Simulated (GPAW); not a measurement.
Crystal: As.

```
As
1.0
     2.70368    0.00000    0.00000
     0.00000    2.70368    0.00000
     0.00000    0.00000    2.70368
As
1
Direct
  0.50000 0.50000 0.50000
```

This isn't the form of As at room conditions, which is rhombohedral.

```yaml
Program: GPAW 26.7.0
Task: relaxation of cell and atoms
Functional: PBE
Potentials_or_basis: GPAW PAW data sets (gpaw-data 1.2.1)
Cutoff: 600 eV
Basis: pw
k_mesh: 10 × 10 × 10
Occupations: fermi-dirac, width 0.05 eV
Spin: no spin polarisation
```

At the start: pressure 2.2 GPa; volume 19.76 Å³/atom.

Q: How do energy, volume and symmetry change on relaxing?

A: Over 3 steps the energy falls by 3.6 meV/atom and the volume is 20.27 Å³/atom (+2.6 %); space group Pm-3m (No. 221, to 0.05 Å).

Step by step:
| step | energy change (eV) | largest force (eV/Å) | pressure (GPa) | volume (Å³) |
| --- | --- | --- | --- | --- |
| 1 | 0.0000 | 0.0000 | 2.23 | 19.76 |
| 2 | -0.0025 | 0.0000 | 1.18 | 20.00 |
| 3 | -0.0036 | 0.0000 | 0.03 | 20.27 |

Final structure:
```
As
1.0
     2.72676    0.00000    0.00000
     0.00000    2.72676    0.00000
     0.00000    0.00000    2.72676
As
1
Direct
  0.50000 0.50000 0.50000
```

Caveat: the real-space grid changes only in steps as the cell moves.

Timing: the PBE cell relaxation behind this took 10 s of wall time on one thread of Arm Neoverse V2. The host was shared with other jobs, which can slow a run.
